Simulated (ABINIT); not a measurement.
SiO2:

```
Si O
1.0
     4.23317    0.00000    0.00000
     0.00000    4.23317    0.00000
     0.00000    0.00000    2.69349
Si O
2 4
Direct
  0.00000 0.00000 0.00000
  0.50000 0.50000 0.50000
  0.80684 0.19316 0.50000
  0.30684 0.30684 0.00000
  0.19316 0.80684 0.50000
  0.69316 0.69316 0.00000
```

The cell comes from a database or a generator and needn't be the stable form of this composition.

```yaml
Program: ABINIT 10.8.3 (patched build)
Task: relaxation of cell and atoms
Functional: LDA
Potentials_or_basis: JTH PAW LDA v2.0
Cutoff: 626 eV
k_mesh: 6 × 6 × 10
Occupations: fermi-dirac, width 0.05 eV
Spin: no spin polarisation
```

At the start: pressure -15.5 GPa; volume 8.04 Å³/atom.

Task: Where does the relaxation end?

Result: Over 7 steps the energy falls by 21.0 meV/atom and the volume is 7.62 Å³/atom (-5.3 %); space group P4_2/mnm (No. 136, to 0.05 Å).

The path:
```tsv
step	energy change (eV)	largest force (eV/Å)	pressure (GPa)	volume (Å³)
1	0.0000	0.1729	-15.45	48.27
2	-0.1192	0.2049	-0.99	46.02
3	-0.1235	0.1178	0.15	45.69
4	-0.1253	0.0153	0.07	45.73
5	-0.1260	0.0196	0.02	45.72
6	-0.1262	0.0051	0.02	45.70
7	-0.1262	0.0001	0.00	45.70
```

Final structure:
```
Si O
1.0
     4.14718    0.00000    0.00000
     0.00000    4.14718    0.00000
     0.00000    0.00000    2.65736
Si O
2 4
Cartesian
  0.0000 0.0000 0.0000
  2.0736 2.0736 1.3287
  3.3408 0.8063 1.3287
  1.2672 1.2672 0.0000
  0.8063 3.3408 1.3287
  2.8799 2.8799 0.0000
```

Caveat: the atomic spheres overlap.

Run time: the LDA cell relaxation behind this (6 atoms in its input) needed 7.7 min of wall time on one thread of Arm Neoverse V1. Launch command: `abinit run.abi > log 2>&1`. The host was shared, so the time is rough.
